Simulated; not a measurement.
## LiHg (Pm-3m): LDA against PBEsol

```yaml
crystal:
  lattice:
    - [3.19705, 0.00000, 0.00000]
    - [0.00000, 3.19705, 0.00000]
    - [0.00000, 0.00000, 3.19705]
  atoms:
    - { symbol: Li, position: [0.00000, 0.00000, 0.00000] }
    - { symbol: Hg, position: [0.50000, 0.50000, 0.50000] }
```

This cell (16.34 Å³ an atom) was relaxed by PAW under LDA, and each functional gets its own cell relaxed so. Quantity: elastic moduli (Hill averages, relaxed ions; θ_D from sound speeds over directions).

Runs: (1) LDA, all-electron LAPW, scalar-relativistic; k mesh 14×14×14, strains of ±0.005, Fermi-Dirac smearing of 0.100 eV, basis error target 1 meV/atom. (2) PBEsol, all-electron LAPW, scalar-relativistic; k mesh 14×14×14, strains of ±0.003, Fermi-Dirac smearing of 0.100 eV, basis error target 1 meV/atom.

Under LDA: B = 46.8 GPa, G = 18.8 GPa, C11 = 56.1 GPa, C44 = 35.6 GPa, ν = 0.323, θ_D = 168 K.

Problem. Which way does PBEsol move the volume, and by how much?

Solution. a = 3.261 Å, 17.33 Å³ an atom: 6.1 % larger.

Problem. What does PBEsol give for these quantities?

Solution. 

```tsv
quantity	LDA	PBEsol	change
B	46.8 GPa	38.6 GPa	-18 %
G	18.8 GPa	17.3 GPa	-8 %
C11	56.1 GPa	48.2 GPa	-14 %
C44	35.6 GPa	30.7 GPa	-14 %
ν	0.323	0.304	-6 %
θ_D	168 K	164 K	-3 %
```

Limits of these numbers: responses of metals move with mesh and smearing; no spin-orbit coupling on heavy atoms; the softest shear constant rests on one k mesh, and a soft shear can herald a distortion on cooling (LDA).

Wall-clock times with 2 atoms in the input: LDA elastic-constant run, 4 min; PBEsol elastic-constant run, 7.2 min. They ran on one thread of Arm Neoverse V1. Launch command of the longer: `dft run input.yaml --threads 1 --pin off --max-ram 2048MiB --backend cpu --events-out ev --progress --plain --runs-dir out`. Each time covers all that its run computed. The hosts were shared, and the program was a development build.
